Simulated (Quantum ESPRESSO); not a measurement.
Crystal: YB2.

```
CELL_PARAMETERS angstrom
3.30420 0.00000 0.00000
-1.65210 2.86152 0.00000
0.00000 0.00000 3.84650
ATOMIC_POSITIONS crystal
Y 0.00000 0.00000 0.00000
B 0.66667 0.33333 0.50000
B 0.33333 0.66667 0.50000
```

| Property | Result |
| --- | --- |
| Program | Quantum ESPRESSO 7.5 |
| Task | single point |
| Functional | PBE |
| Potentials or basis | SSSP 1.3 efficiency PBE |
| Cutoff | 748 eV |
| Density cutoff | 5987 eV |
| k mesh | 9 × 9 × 7 |
| Occupations | fermi-dirac, width 0.05 eV |
| Spin | no spin polarisation |

On this cell: pressure -0.6 GPa; largest force under 0.003 eV/Å; band gap on the k mesh none (metal or under the smearing width).

The same run follows on a disturbed copy (atoms moved at random, drawn with an rms of 0.05 Å):

```
Y B
1.0
     3.30420    0.00000    0.00000
    -1.65210    2.86152    0.00000
     0.00000    0.00000    3.84650
Y B
1 2
Cartesian
  -0.0104 0.0026 0.0145
  1.6534 0.9892 1.8797
  0.0119 1.8828 1.9039
```

**Question.** What changes?

**Answer.** The energy (extrapolated to zero smearing) moves by +8.8 meV/atom; pressure -0.2 GPa; largest force 0.567 eV/Å; band gap on the k mesh none (metal or under the smearing width).

Forces on the atoms (eV/Å):
```
Y    0.130  0.023 -0.388
B    0.026 -0.437  0.361
B   -0.156  0.413  0.027
```

Stress tensor (GPa, compression positive):
```
-2.58  0.22 -0.12
 0.22  0.88 -0.06
-0.12 -0.06  1.00
```

Cost: of two timed runs behind this (PBE single point; inputs of 3 atoms), the shorter took 17 s of wall time and the longer 74 s, on one thread of Arm Neoverse V2. Launch command of the longer: `OMP_NUM_THREADS=1 pw.x -in pw.in > pw.out`. The hosts were shared, so the times are rough.
